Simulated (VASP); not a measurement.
YNi2P2:

```
Y Ni P
1.0
    -1.92950    1.92950    4.66600
     1.92950   -1.92950    4.66600
     1.92950    1.92950   -4.66600
Y Ni P
1 2 2
Direct
  0.00000 0.00000 0.00000
  0.25000 0.75000 0.50000
  0.75000 0.25000 0.50000
  0.62500 0.62500 0.00000
  0.37500 0.37500 0.00000
```

```yaml
Program: VASP 6.6.1
Task: relaxation of cell and atoms
Functional: PBE
Dispersion: TS
Potentials_or_basis: VASP PAW PBE potentials, release 64 (Y_sv, Ni, P)
Cutoff: 600 eV
k_mesh: 7 × 7 × 7
Occupations: fermi-dirac, width 0.05 eV
Spin: collinear spin, ferromagnetic start
Starting_moments: "[0.0, 1.0, 1.0, 0.0, 0.0] μB"
```

At the start: pressure -6.3 GPa; volume 13.90 Å³/atom.

**Question.** Where does the relaxation end?

**Answer.** Over 8 steps the energy falls by 12.7 meV/atom and the volume is 13.33 Å³/atom (-4.1 %); space group I4/mmm (No. 139, to 0.05 Å); moment 0.00 μB per cell.

The path:
```tsv
step	energy change (eV)	largest force (eV/Å)	pressure (GPa)	volume (Å³)
1	0.0000	0.3041	-6.32	69.49
2	0.0063	0.4094	8.10	64.12
3	-0.0566	0.3655	-0.02	66.82
4	-0.0566	0.3679	0.31	66.70
5	-0.0625	0.0035	0.06	66.65
6	-0.0625	0.0068	0.01	66.65
7	-0.0632	0.0025	0.01	66.65
8	-0.0634	0.0001	0.01	66.65
```

Final structure:
```yaml
crystal:
  lattice:
    - [-1.89823, 1.89823, 4.62420]
    - [1.89823, -1.89823, 4.62420]
    - [1.89823, 1.89823, -4.62420]
  atoms:
    - { symbol: Y, position: [0.00000, 0.00000, 0.00000] }
    - { symbol: Ni, position: [0.25000, 0.75000, 0.50000] }
    - { symbol: Ni, position: [0.75000, 0.25000, 0.50000] }
    - { symbol: P, position: [0.62211, 0.62211, 0.00000] }
    - { symbol: P, position: [0.37789, 0.37789, 0.00000] }
```

Caveat: atom-pairwise D2, TS and ULG terms overbind metals; pairwise dispersion overbinds metals, which lowers pressure and volume.

The VASP run behind this (5 atoms in its input) took 20 min (wall time) on one MPI rank of Intel Xeon Platinum 8488C (Sapphire Rapids). Command: `mpirun -np 1 vasp_std > vasp.out`. The host was shared with other jobs.
